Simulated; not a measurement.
# Calculated coordination and ⁴¹K quadrupole coupling for K3CaPCO7

Cell: a Materials Project structure (computed, not necessarily an observed phase), atoms as given.

Space group P2_1/m (No. 11); a = 5.7570, b = 7.2839, c = 9.9097 Å, β = 91.36°.

```
site  Wyckoff  site symmetry       x       y       z
  K1       2e              m  0.2380  0.2500  0.9169
  K2       4f              1  0.7438  0.0062  0.7392
  Ca       2e              m  0.2214  0.7500  0.6336
   P       2e              m  0.2938  0.2500  0.5822
   C       2e              m  0.2605  0.7500  0.9257
 O13       2e              m  0.7273  0.2500  0.9432
 O14       2e              m  0.0586  0.7500  0.8625
 O15       2e              m  0.4492  0.7500  0.8548
 O16       4f              1  0.2333  0.0753  0.6660
 O18       2e              m  0.5604  0.2500  0.5555
 O19       2e              m  0.8429  0.7500  0.5554
```

One atom of each set is listed.

All values are calculated (DFT, PBE, plane waves and PAW, scalar-relativistic, 420 eV cutoff, Γ-centred 4×3×2 k-points, Fermi–Dirac smearing 0.02 eV), not measured.

Q(⁴¹K) = 73.40 mb.

(1) Rank these K sites by |C_Q|, smallest first.
A. K2: 7 O at 2.68–3.05 Å
B. K1: 6 O at 2.79–2.96 Å

Results:

(1) A (2.46 MHz, η = 0.70), B (6.32 MHz, η = 0.48).

Like point charges on the first shell alone (each adding as 1/d³) would give the same order.

The largest force is 0.3 eV/Å, so the atoms aren't at the calculated equilibrium and relaxing them would move these values.

The run behind this (26 atoms in its input) needed 79 s of wall time on one thread of Arm Neoverse V1, with a peak memory of 0.86 GiB. Command: `dft run input.yaml --threads 1 --pin off --max-ram 2560MiB --backend cpu --events-out ev --progress --plain --runs-dir out`. The host was shared with other jobs. The program was a development build.
